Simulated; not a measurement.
What DFT gives for ZrOs2

```
CELL_PARAMETERS angstrom
5.25414 0.00000 0.00000
-2.62707 4.55022 0.00000
0.00000 0.00000 8.63302
ATOMIC_POSITIONS crystal
Os 0.83300 0.66600 0.25000
Os 0.16700 0.83300 0.75000
Os 0.33400 0.16700 0.25000
Os 0.16700 0.33400 0.75000
Os 0.83300 0.16700 0.25000
Os 0.66600 0.83300 0.75000
Zr 0.33330 0.66670 0.05600
Zr 0.66660 0.33330 0.55600
Zr 0.33330 0.66670 0.44400
Zr 0.66670 0.33340 0.94400
Os 0.00000 0.00000 0.00000
Os 0.00000 0.00000 0.50000
```

Method: PBE, no spin polarisation; PAW, plane waves to 420 eV, 8×8×4 Γ-centred mesh, fermi-dirac occupations (width 0.1 eV), atoms fixed.

(1) Which element gives electrons and which takes them?

(2) What does the stress say?

(3) What happens at the Fermi level?

(4) Which atom feels the largest force, and which way?

Origin: a database entry at a rescaled volume.

Results:

(1) Bader charges in e: Zr +1.56, Os -0.78. In the mean Zr gives up most and Os takes most.

(2) The pressure is -2.8 GPa (compression positive), so with the atoms held at these fractions the cell would first shrink; the forces are large, so a full relaxation may end otherwise.

(3) It is a metal, with about 12 states/eV a cell as the mean within 0.25 eV of the Fermi level, mostly Os d (65 %) and Zr d (27 %).

(4) The largest is on Os1 (and as large on other atoms): 1.28 eV/Å, components (0.00, -1.28, 0.00). It makes 30° with the line to a nearest neighbour, Os5 at 2.62 Å, pointing towards it.

Cost: the run behind this (12 atoms in its input) needed 2.2 min on one thread (processor not recorded). The program was a development build.
